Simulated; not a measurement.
# What a change of settings does to a run on Cs2O

The cell is COD entry 9009127, as deposited and not checked against the literature; nothing was relaxed.

First run: DFT, PBE, PAW with the program's default frozen-core files, scalar-relativistic.

Command: `dft run input.yaml --threads 1 --pin off --max-ram 3072MiB --backend cpu --events-out ev --progress --plain --runs-dir out` The run took about 46 s on 1 thread of a shared machine.

```yaml
crystal:
  lattice:
    - [2.1279991083, 1.228600858, 6.33]
    - [-2.1279991083, 1.228600858, 6.33]
    - [0.0, -2.457201716, 6.33]
  atoms:
    - { symbol: Cs, position: [0.256, 0.256, 0.256] }
    - { symbol: Cs, position: [0.744, 0.744, 0.744] }
    - { symbol: O, position: [0.0, 0.0, 0.0] }
kpoints:
  mp_grid: { grid: [8, 8, 8] }
  band_path:
    path:
      - [0.0, 0.0, 0.0]
      - [0.5, 0.5, 0.5]
      - [0.8082189251, 0.1917810749, 0.5]
      - [0.5, -0.1917810749, 0.1917810749]
      - [0.5, 0.0, 0.0]
      - [0.0, 0.0, 0.0]
      - [0.3458905375, -0.3458905375, 0.0]
      - [0.6541094625, 0.0, 0.3458905375]
      - [0.5, 0.0, 0.5]
    npoints: 14
scf:
  occupations: { method: fermi_dirac, width: 0.03 }
hamiltonian:
  xc: pbe
  pseudopotentials: { kind: paw }
output:
  forces: true
  stress: true
  eigenvalues: true
  efg: { contact_densities: true }
  populations: true
  bader: true
  dos: { projected: true, de: 0.2, e_range: [-14, 8] }
  write_density: true
  write_potential: true
  elf: true
  volumetric_format: npy
```

Result: converged; pressure 0.96 GPa; largest force 0.021 eV/Å; gap on the k mesh 1.14 eV; 8 SCF iterations.

No spin–orbit coupling, which matters for the heavy atoms here.

A second input differs as follows:

```diff
@@ -23,5 +23,5 @@
     npoints: 14
 scf:
-  occupations: { method: fermi_dirac, width: 0.03 }
+  max_iter: 75
 hamiltonian:
   xc: pbe
@@ -33,9 +33,3 @@
   efg: { contact_densities: true }
   populations: true
-  bader: true
-  dos: { projected: true, de: 0.2, e_range: [-14, 8] }
-  write_density: true
-  write_potential: true
-  elf: true
-  volumetric_format: npy
```

Q: What is wrong with it, and what does the program do?

A: The fault is no occupation method. The run refused before any iteration. The log ends:
```
Error: YAML parse error: `scf.occupations.method` is required: fixed only where the cell keeps a band gap throughout the run, explicit beside scf.occupations.values (under evaluate: without them), else a smearing such as fermi_dirac (scf.occupations.width is optional; its entry in the input reference gives the default)
```
